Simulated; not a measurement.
**Calculated with an electronic-structure code: HfOs, single run**

The command:

```bash
dft run input.yaml --threads 1 --pin off --max-ram 2560MiB --backend cpu --events-out ev --progress --plain --runs-dir out
```

input.yaml:

```yaml
crystal:
  lattice:
    - [3.213619, 0.0, 0.0]
    - [0.0, 3.213619, 0.0]
    - [0.0, 0.0, 3.213619]
  atoms:
    - { symbol: Os, position: [0.5, 0.5, 0.5] }
    - { symbol: Hf, position: [0.0, 0.0, 0.0] }
  symmetry: { tolerance: 0.0003 }
kpoints:
  mp_grid: { grid: [6, 6, 6], shift: [0, 0, 0] }
magnetization:
  spin_polarized: false
scf:
  occupations: { method: fermi_dirac }
  max_iter: 50
hamiltonian:
  pseudopotentials: { kind: paw }
  xc: r2scan
basis:
  ecutwfc: 500
output:
  forces: true
  stress: true
  eigenvalues: true
total_charge: -4
```

Origin of the cell: a database entry, scaled a little.

The smearing width isn't typed, so it takes its default of 0.1 eV.

Output (shortened):

```
SCF iter   1: F=—  HF=-27088.946519 eV  Δρ=1.38e0  dr2=6.05e2  dr2_τ=5.06e0
SCF iter   2: F=—  HF=-27199.762826 eV  Δρ=5.78e-1  dr2=1.69e2  dr2_τ=3.24e1
SCF iter   3: F=—  HF=-27060.746759 eV  Δρ=1.71e-1  dr2=4.41e0  dr2_τ=4.95e0  defer=2
SCF iter   4: F=—  HF=-27036.823878 eV  Δρ=1.60e-1  dr2=7.24e0  dr2_τ=8.47e0  defer=1
[… 4 lines left out …]
SCF iter   9: F=—  HF=-27029.649374 eV  Δρ=3.78e-3  dr2=3.11e-3  dr2_τ=1.82e-4  defer=2
SCF iter  10: F=—  HF=-27029.646804 eV  Δρ=1.51e-4  dr2=5.92e-6  dr2_τ=5.12e-7  defer=2
SCF iter  11: F=—  HF=-27029.646807 eV  Δρ=3.90e-5  dr2=4.51e-7  dr2_τ=4.24e-8  defer=2
SCF iter  12: F=-27029.646807 eV  HF=-27029.646807 eV  Δρ=7.04e-6  dr2=1.08e-8  dr2_τ=7.91e-10
SCF 1 converged in 12 iterations: F = -27029.646807 eV  dr2 = 1.08e-8
SCF converged after 12 iterations
Free energy (F): -27029.646807 eV
Harris-Foulkes:  -27029.646807 eV  (|F-HF|=7.44e-9)
Internal energy: -27029.547426 eV  (E = F + TS)
E sigma→0 (E₀):  -27029.597116 eV
Entropy (-TS):   -0.099382 eV (-49.691 meV/atom)
[… 17 lines left out …]
  E_deformation_potential = -130.075963  (in the stress; not in F)
  Σ components = -27029.646807   (vs F -27029.646807, Δ=0.00e0)
--- Forces (eV/Å), atoms counted from 1 ---
  atom   1  Os     0.000000     0.000000     0.000000
  atom   2  Hf    -0.000000    -0.000000     0.000000
  max |Σ_I F_I| component: 0.0 eV/Å
--- Stress (GPa, compression-positive) ---
      -70.235844       0.000000       0.000000
        0.000000     -70.235844       0.000000
        0.000000       0.000000     -70.235844
  P = ⅓ Tr σ = -70.2358 GPa (-702.358 kbar)
```

Question: Why shouldn't this run be trusted?

Answer: It holds a charge that the system can't hold: `total_charge` typed as -4. The run converged. Its numbers aren't properties of the system.

The run took 3.3 s on 1 thread of Intel(R) Xeon(R) Platinum 8488C (Sapphire Rapids) (shared host), peak memory 0.43 GiB, from the program's own first density.
